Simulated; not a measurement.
**Could Sn$_{2}$Ir exist in this structure?**

Plane-wave DFT with scalar-relativistic PAW potentials. The crystal relaxes under PBE to Fm-3m with a = 6.436 Å, 22.22 Å³/atom. No spin polarisation.

```yaml
crystal:
  lattice:
    - [0.00000, 3.21803, 3.21803]
    - [3.21803, 0.00000, 3.21803]
    - [3.21803, 3.21803, 0.00000]
  atoms:
    - { symbol: Sn, position: [0.25000, 0.25000, 0.25000] }
    - { symbol: Sn, position: [0.75000, 0.75000, 0.75000] }
    - { symbol: Ir, position: [0.00000, 0.00000, 0.00000] }
```

**Question.** Test it against the elements, against displacements at the zone centre and against strain.

**Answer.**
- Energy over the elements: -0.266 eV/atom (PBE, standard states in the same functional, gases uncorrected)
- Optical modes at Γ: all 6 real, 147 to 151 cm⁻¹ (LDA, no gap at this level, so no LO-TO term)
- Least eigenvalue of the elastic tensor: 33 GPa (LDA, smearing 0.15 eV on a cell relaxed with it; where the run has no gap this value hangs on mesh and smearing)

It passes all three tests. So it is a local minimum against everything tried and bound against the elements. Modes at other wave vectors, other structures and decomposition into other compounds weren't tested here. The modes and the tensor belong to cells relaxed at their own level (20.90 Å³/atom for the tensor), not to the cell shown; modes and shear constants soften as a cell grows, so the larger cell shown may fail a test that the smaller one passes.

Spin-orbit coupling is left out, which matters for the bands of heavy elements.

Time and hardware: 7 timed runs behind this needed 3.1 s to 3.1 min of wall time each (median 40 s), on 1 to 4 threads of Arm Neoverse V1 or Arm Neoverse V2 (where recorded). Among them: PBE cell relaxation (3 atoms), 40 s on one thread; LDA phonon run, 80 s on one thread; LDA elastic-constant run (3 atoms), 3.1 min on one thread. This isn't a like-for-like benchmark. Some hosts were shared, and the program was a development build.
